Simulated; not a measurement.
# HfS₂ with one F guest: a line through a two-coordinate scan

Aim: follow the energy of HfS₂ with one F guest (13 atoms in the cell, cell charge −1) along one coordinate, place of F13 along a2, with the other held at place of F13 along a1 = 0.333.

Program: an electronic-structure code. Level of theory: DFT PBE+D3(BJ), scalar-relativistic, plane waves, PAW. These are calculated values, not measurements.

10 further runs of the same task are left out: 10 set aside as unsound or not needed.

### 1 The system as given

The structure is trigonal, space group P-3m1 (No. 164). Conventional cell: a = 3.606 Å, b = 3.606 Å, c = 5.770 Å, α = 90.00°, β = 90.00°, γ = 120.00°. Around Hf (site symmetry -3m) lie 6 S at 2.54 Å. Around S (site symmetry 3m) lie 3 Hf at 2.54 Å.

Coordinates:

```
CELL_PARAMETERS angstrom
3.60635 0.00000 0.00000
-1.80317 3.12319 0.00000
0.00000 0.00000 5.77011
ATOMIC_POSITIONS crystal
Hf 0.00000 0.00000 0.00000
S 0.66667 0.33333 0.74765
S 0.33333 0.66667 0.25235
```

It goes back to an entry of the Materials Project.

It is the result of an earlier relaxation at this level (volume 21.66 Å³/atom; gap on the mesh: 0.89 eV).

### 2 Plan of the line

Atoms count from 1 in the order of the input.

A guest moved over a lattice plane through the rigid host; the plane is (1 0 1) of the conventional cell, through Hf1.

- place of F13 along a1: 12 values from 0.000 to 0.917, periodic
- place of F13 along a2: 12 values from 0.000 to 0.917, periodic

Nothing else is relaxed (host rigid, guest held in the plane). Points are written as (first, second).

The two vectors of the plane (Å): (-1.803, -3.123, 5.770); (1.803, -3.123, 0.000).

### 3 Grid point (4/12, 0/12) of the map's two axes

Input file input.yaml:

```yaml
crystal:
  lattice:
    - [-3.6063452515, 0.0, 5.7701083843]
    - [-3.6063452515, 0.0, -5.7701083843]
    - [3.6063452515, -6.2463732052, 0.0]
  atoms:
    - { symbol: Hf, position: [0.0, 0.0, 0.5] }
    - { symbol: Hf, position: [0.0, 0.0, 1.0] }
    - { symbol: Hf, position: [0.5, 0.5, 0.5] }
    - { symbol: Hf, position: [0.5, 0.5, 1.0] }
    - { symbol: S, position: [0.5404901793, 0.792843154, 0.3333333333] }
    - { symbol: S, position: [0.5404901793, 0.792843154, 0.8333333333] }
    - { symbol: S, position: [0.0404901793, 0.292843154, 0.3333333333] }
    - { symbol: S, position: [0.0404901793, 0.292843154, 0.8333333333] }
    - { symbol: S, position: [0.4595098207, 0.207156846, 0.1666666667] }
    - { symbol: S, position: [0.4595098207, 0.207156846, 0.6666666667] }
    - { symbol: S, position: [0.9595098207, 0.707156846, 0.1666666667] }
    - { symbol: S, position: [0.9595098207, 0.707156846, 0.6666666667] }
    - { symbol: F, position: [0.3333333333, 0.0, 0.6666666667] }
total_charge: -1
basis:
  ecutwfc: 420
kpoints:
  mp_grid: { grid: [4, 4, 4] }
hamiltonian:
  xc: pbe
  dispersion: d3bj
scf:
  occupations: { method: gaussian, width: 0.05 }
output:
  forces: true
  stress: true
  eigenvalues: true
  write_density: true
  write_potential: true
  elf: true
  volumetric_format: npy
```

Command:

```sh
> dft run input.yaml --threads 4 --pin off --max-ram 8192MiB --backend cpu --events-out ev --progress --plain --runs-dir out
```

Output, shortened:

```text
Warning: RAYON_NUM_THREADS=4 ignored (pool sized by the plan → 4); use --threads N
[...]
Pseudopotentials: kind: paw
Pseudopotential: Hf, paw, valence charge 26, recommended cutoff 420 eV (normal), Hf.paw
Pseudopotential: S, paw, valence charge 6, recommended cutoff 420 eV (normal), S.paw
Pseudopotential: F, paw, valence charge 7, recommended cutoff 420 eV (normal), F.paw
Functional definition: PBE
[...]
Crystal: 13 atoms, lattice volume = 259.962 Å³
Basis set: ecut = 420 eV, 5055 PW (Γ), exchange–correlation on 96×96×100 points (8 copies of the dense FFT grid, shifted against one another)
Bands: 96, of which v1, the nominal top of the filled ones, is band 80 counted from 1 (79 counted from 0)
Symmetry: 1 space group operations
[...]
Entropy (-TS):   -0.009341 eV (-0.719 meV/atom)
Fermi energy:    11.372429 eV
[...]
--- Forces (eV/Å), atoms counted from 1 ---
  atom   1  Hf     0.90726842     0.88221771    -1.70402786
  atom   2  Hf     0.04472484     0.00419137     0.03214083
  atom   3  Hf     0.31432256     0.40210543     0.06520690
  atom   4  Hf    -0.64479256     0.36434787    -0.10539582
  atom   5  S     -0.13213043    -0.51499753    -0.09863570
  atom   6  S     -0.03060438    -0.35372775     0.23370932
  atom   7  S      0.00198014     0.07582582    -0.30395644
  atom   8  S      0.04112442     0.11090634    -0.12574179
[...]
--- Stress (GPa, compression-positive) ---
       19.321086       0.665369       6.831269
        0.665369      -1.902353      -0.954490
        6.831270      -0.954490       6.865225
  P = ⅓ Tr σ = 8.0947 GPa (80.947 kbar)
--- Band table (eV; the first three rows and the last of 36) ---
[...]
```

It took 15 s on 4 threads of AMD EPYC 9R45 (Zen 5), shared host; peak memory 1.2 GiB.

Density in a lattice plane of the grid's cell (edges 6.80 and 7.21 Å, at 1.000 of the third edge), which holds Hf and F.

Ten even steps from '0' (0.03 e/Å³) to '9' (35.47 e/Å³):
```
5200000000000000000014
1000000000000000000001
0000000000000000000000
0000000000000000000000
0000000000000000000000
0000000221000000000000
0000001320000000000000
1100000100000000000000
5410000000000000000003
9610000000000000000016
5300000000000000000014
1000000000000000000001
0000000000000000000000
0000000000000000000000
0000000000000000000000
0000000000000000000000
0000000000000000000000
1100000000000000000000
5410000000000000000002
9620000000000000000026
```
Columns run along the first of these edges and rows up along the second, over one cell in 22 and 20 even steps from the bottom left corner. Atoms in the plane (fractional): Hf at (0.00, 0.50), Hf at (0.00, 0.00), F at (0.33, 0.67).

ELF in the same plane.

Ten even steps from ' ' (0.01) to '@' (0.84):
```
@@@@**....::----::..  ..++%%@@@@%%++..==@@@@
##++..  ....          ::##@@@@@@%%==..::**%%
..........            ..**%%%%%%**::..  ..::
..::::::..  ..--++==..  ::++**==::..........
::::::::  ..**@@@@@@++    ......    ..::::::
......  ..**@@%%%%@@##..            ..::::..
......  ::%%%%++##%%++              ......  
##%%**::..##%%%%%%++..            ....  ..++
@@@@@@==  ::==++--..      ..::----::..::**@@
@@@@@@==    ........    ..++####**==..--@@@@
@@@@**::..........    ..++%%@@@@%%++..==%%@@
##++::......          --##@@@@@@%%++..::**%%
..  ..::::..          --**%%%%%%**--..  ....
....::::::            ..--++++==::..........
::::::::..      ....      ....      ..::::::
............::==++++--..            ..::::..
..::..  ..--**%%%%%%**--            ........
##%%**::..==%%@@@@@@##--          ....  ..++
@@@@@@==..++%%@@@@%%++..  ..::----::....**@@
%%@@@@==..==######==..  ..==####**==..==@@@@
```
Columns run along the first of these edges and rows up along the second, over one cell in 22 and 20 even steps from the bottom left corner. Atoms in the plane (fractional): Hf at (0.00, 0.50), Hf at (0.00, 0.00), F at (0.33, 0.67).

Both are smooth fields of the valence electrons: close to the nuclei they are not physical.

Outside the cores ELF peaks at 0.95 beside S, off the lines to its neighbours, 0.8 Å from S; 0.88 on the S–Hf line, 0.8 Å from S; 0.85 beside F, off the lines to its neighbours, 0.5 Å from F.

### 4 The run at (4/12, 1/12) of the map's two axes

Changes to input.yaml since step 3:

```diff
@@ -18,3 +18,3 @@
     - { symbol: S, position: [0.9595098207, 0.707156846, 0.6666666667] }
-    - { symbol: F, position: [0.3333333333, 0.0, 0.6666666667] }
+    - { symbol: F, position: [0.3333333333, 0.0, 0.7083333333] }
 total_charge: -1
@@ -33,5 +33 @@
   eigenvalues: true
-  write_density: true
-  write_potential: true
-  elf: true
-  volumetric_format: npy
```

Command:

```sh
> dft run input.yaml --threads 4 --pin off --max-ram 8192MiB --backend cpu --events-out ev --progress --plain --runs-dir out
```

Output, shortened:

```text
[...]
SCF converged after 14 iterations
Free energy (F): -70916.316267 eV
[...]
E sigma→0 (E₀):  -70916.312043 eV
Entropy (-TS):   -0.008447 eV (-0.650 meV/atom)
Fermi energy:    11.302851 eV
[...]
--- Forces (eV/Å), atoms counted from 1 ---
  atom   1  Hf     0.60632948     0.54942098    -0.93315251
  atom   2  Hf     0.22443756     0.05733147     0.04588640
  atom   3  Hf    -0.07849653     0.41239639    -0.19597765
[...]
  atom   5  S     -0.07142763    -0.41528692    -0.04536021
  atom   6  S      0.05573890    -0.38908982     0.62063277
  atom   7  S      0.03927450     0.04235214    -0.22169576
  atom   8  S     -0.00773073     0.13326979    -0.03998021
[...]
--- Stress (GPa, compression-positive) ---
       11.336590      -0.923444       3.155232
       -0.923444      -1.499463      -1.362781
        3.155232      -1.362781       4.677901
  P = ⅓ Tr σ = 4.8383 GPa (48.383 kbar)
--- Band table (eV; the first three rows and the last of 36) ---
[...]
```

Wall time 11 s (4 threads of AMD EPYC 9R45 (Zen 5), shared host); peak memory 1.2 GiB.

### 5 The run at (4/12, 2/12) of the map's two axes

Changes to input.yaml since step 4:

```diff
@@ -18,3 +18,3 @@
     - { symbol: S, position: [0.9595098207, 0.707156846, 0.6666666667] }
-    - { symbol: F, position: [0.3333333333, 0.0, 0.7083333333] }
+    - { symbol: F, position: [0.3333333333, 0.0, 0.75] }
 total_charge: -1
```

Command:

```sh
> dft run input.yaml --threads 4 --pin off --max-ram 8192MiB --backend cpu --events-out ev --progress --plain --runs-dir out
```

Output, shortened:

```text
[...]
SCF converged after 13 iterations
Free energy (F): -70917.266309 eV
[...]
E sigma→0 (E₀):  -70917.262108 eV
Entropy (-TS):   -0.008403 eV (-0.646 meV/atom)
Fermi energy:    11.153558 eV
[...]
--- Forces (eV/Å), atoms counted from 1 ---
  atom   1  Hf     0.21803070     0.04591242    -0.17894528
  atom   2  Hf     0.34812691     0.14824937     0.00054449
  atom   3  Hf    -0.18347293     0.11192700    -0.20179840
[...]
  atom   5  S     -0.09449519    -0.15308473    -0.01862455
  atom   6  S      0.09778413    -0.40447581     0.99274268
  atom   7  S      0.09590952     0.06170975    -0.17363348
  atom   8  S     -0.02150785     0.09657137     0.00280834
[...]
--- Stress (GPa, compression-positive) ---
        8.550247      -0.979796       1.591352
       -0.979795      -0.458914      -0.996597
        1.591353      -0.996597       3.282767
  P = ⅓ Tr σ = 3.7914 GPa (37.914 kbar)
--- Band table (eV; the first three rows and the last of 36) ---
[...]
```

Run time: 11 s. Hardware: 4 threads of AMD EPYC 9R45 (Zen 5), shared host; peak memory 1.2 GiB.

### 6 The run at (4/12, 3/12) of the map's two axes

Changes to input.yaml since step 5:

```diff
@@ -18,3 +18,3 @@
     - { symbol: S, position: [0.9595098207, 0.707156846, 0.6666666667] }
-    - { symbol: F, position: [0.3333333333, 0.0, 0.75] }
+    - { symbol: F, position: [0.3333333333, 0.0, 0.7916666667] }
 total_charge: -1
```

Command:

```sh
> dft run input.yaml --threads 4 --pin off --max-ram 8192MiB --backend cpu --events-out ev --progress --plain --runs-dir out
```

Output, shortened:

```text
Warning: RAYON_NUM_THREADS=4 ignored (pool sized by the plan → 4); use --threads N
[...]
[... 5 set-up lines as earlier in the session ...]
[...]
Crystal: 13 atoms, lattice volume = 259.962 Å³
[...]
  atom   5  S     -0.22545560     0.08493528    -0.06784365
  atom   6  S      0.05430564    -0.35238833     1.20588217
  atom   7  S      0.18173377     0.13403624    -0.15014111
  atom   8  S      0.00077449     0.04902514    -0.01547224
[...]
--- Stress (GPa, compression-positive) ---
        7.619512      -1.044422       0.755303
       -1.044422       2.061270      -0.655366
        0.755303      -0.655366       1.902290
  P = ⅓ Tr σ = 3.8610 GPa (38.610 kbar)
--- Band table (eV; the first three rows and the last of 36) ---
[...]
```

Run time: 10 s. Hardware: 4 threads of AMD EPYC 9R45 (Zen 5), shared host; peak memory 1.2 GiB.

### 7 Point (4/12, 4/12) of the map's two axes

Changes to input.yaml since step 6:

```diff
@@ -18,3 +18,3 @@
     - { symbol: S, position: [0.9595098207, 0.707156846, 0.6666666667] }
-    - { symbol: F, position: [0.3333333333, 0.0, 0.7916666667] }
+    - { symbol: F, position: [0.3333333333, 0.0, 0.8333333333] }
 total_charge: -1
```

Command:

```sh
> dft run input.yaml --threads 4 --pin off --max-ram 8192MiB --backend cpu --events-out ev --progress --plain --runs-dir out
```

Output, shortened:

```text
[...]
SCF converged after 12 iterations
Free energy (F): -70917.801171 eV
[...]
E sigma→0 (E₀):  -70917.801168 eV
Entropy (-TS):   -0.000005 eV (-0.000 meV/atom)
Fermi energy:    10.707622 eV
[...]
--- Forces (eV/Å), atoms counted from 1 ---
  atom   1  Hf    -0.00000000    -0.27813724     0.36234689
  atom   2  Hf    -0.01081331     0.26940175     0.18799891
  atom   3  Hf    -0.00000000    -0.29766773     0.39101901
[...]
  atom   5  S     -0.27319947     0.13177023    -0.13633778
  atom   6  S     -0.00000000    -0.29075283     1.22381584
  atom   7  S      0.27319947     0.13177023    -0.13633778
  atom   8  S      0.00000000     0.02105849    -0.06751465
[...]
--- Stress (GPa, compression-positive) ---
        5.320565       0.000000       0.000000
        0.000000       5.423309       0.035907
        0.000000       0.035907       1.038232
  P = ⅓ Tr σ = 3.9274 GPa (39.274 kbar)
--- Band table (eV; the first three rows and the last of 24) ---
[...]
```

Run time: 6.8 s. Hardware: 4 threads of AMD EPYC 9R45 (Zen 5), shared host; peak memory 1.1 GiB.

(Part 1 of 3 ends here.)
